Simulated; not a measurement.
Crystal: Bi2TeSe2 (Skippenite).

```xyz
5
Lattice="2.0915 1.2075 9.7123 -2.0915 1.2075 9.7123 0.0000 -2.4151 9.7123" Properties=species:S:1:pos:R:3 pbc="T T T"
Bi    0.0000    0.0000   17.5387
Bi    0.0000    0.0000   11.5983
Te    0.0000    0.0000    0.0000
Se    0.0000    0.0000   22.9716
Se    0.0000    0.0000    6.1654
```

Base run:

| Quantity | Value |
| --- | --- |
| Program | unnamed code |
| Functional | BLYP |
| Potentials or basis | built-in PAW |
| Cutoff | 420 eV (not typed: the program's choice for these potentials) |
| k mesh | 7 × 7 × 7 |
| Occupations | fermi-dirac, width 0.05 eV |
| Spin | no spin polarisation |

Its results: band gap on the k mesh 0.54 eV, direct; pressure 8.6 GPa; largest force 1.957 eV/Å.

Problem. The run is repeated on the same cell with these changes: functional from BLYP to revPBE. What comes out?

Solution. Band gap on the k mesh 0.54 eV, direct; pressure 5.9 GPa; largest force 1.867 eV/Å.

Caveats: spin-orbit coupling is left out, which as a rule narrows the gap of such compounds by several tenths of an eV; the PAW data sets come from PBE, with cores solved anew for the run's functional, which leaves a small shift of forces and pressure; forces of over 1 eV/Å show positions far from the minimum, so gaps and moduli don't describe the material at rest.

Wall-clock times with 5 atoms in the input: BLYP band structure, 35 s; revPBE band structure, 48 s. They ran on one thread of Intel Xeon at 2.3 GHz. Launch command: `dft run input.yaml --threads 1 --pin off --max-ram 3584MiB --backend cpu --events-out ev --progress --plain --runs-dir out`. Each time covers all that its run computed. The hosts were shared, so the times are rough. The program was a development build.
